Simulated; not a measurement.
Runs of the program on Bi2Se3 (Paraguanajuatite). Symmetry: R-3m, No. 166, trigonal system. The conventional cell has a = 4.143 Å, b = 4.143 Å, c = 28.636 Å, α = 90.00°, β = 90.00°, γ = 120.00°. Bi (site symmetry 3m) is surrounded by 6 Se at 2.85 to 3.07 Å. Se (site symmetry 3m) is surrounded by 3 Bi at 2.85 Å. Se (site symmetry -3m) is surrounded by 6 Bi at 3.07 Å.

```csv
task,level,potentials or basis,cell,cutoff (eV),gap on the mesh (eV),pressure (GPa),relaxed volume (Å³/atom)
relaxation of cell and atoms,exchange-only PBE,built-in PAW,relaxed,420,0.73,0.0,42.31
relaxation of cell and atoms,LDA,built-in PAW,relaxed,420,-,0.0,27.13
relaxation of cell and atoms,r2SCAN+D3(BJ),built-in PAW,relaxed,500,(a),0.0,29.01
relaxation of cell and atoms,RPBE,built-in PAW,relaxed,420,(b),0.0,37.20
```

Alike in all rows: no spin polarisation; k mesh 8 × 8 × 8; smearing fermi-dirac 0.05 eV.

Fill in the values left out.

(a) 0.63; (b) 0.91.

Caveats: the plane-wave basis is chosen anew once the cell has moved, so the energies of steps on either side of that aren't comparable; the PAW data sets come from PBE, with cores solved anew for the run's functional, which leaves a small shift of forces and pressure; spin-orbit coupling is left out, which as a rule narrows the gap of such compounds by several tenths of an eV (some runs); the volume moved by over 15 % (some runs); the volume moved by +49 % from the deposited cell, more than functionals usually miss (some runs); spin-orbit coupling is left out, which moves the levels of the heavy elements (some runs); the dispersion damping was fitted for another functional or another form of the correction (some runs).

A k mesh can miss the band edges, and the runs leave out spin-orbit coupling on Bi, Se.

Timing: 4 timed runs behind this (inputs of 5 atoms) took 74 s to 3.4 min of wall time each, on 2 threads of Arm Neoverse V1. Among them: LDA cell relaxation, 74 s; r2SCAN+D3(BJ) cell relaxation, 2.1 min; RPBE cell relaxation, 3.2 min. Launch command: `dft run input.yaml --threads 2 --pin off --max-ram 5120MiB --backend cpu --events-out ev --progress --plain --runs-dir out`. This isn't a like-for-like benchmark. The hosts were shared, and the program was a development build.
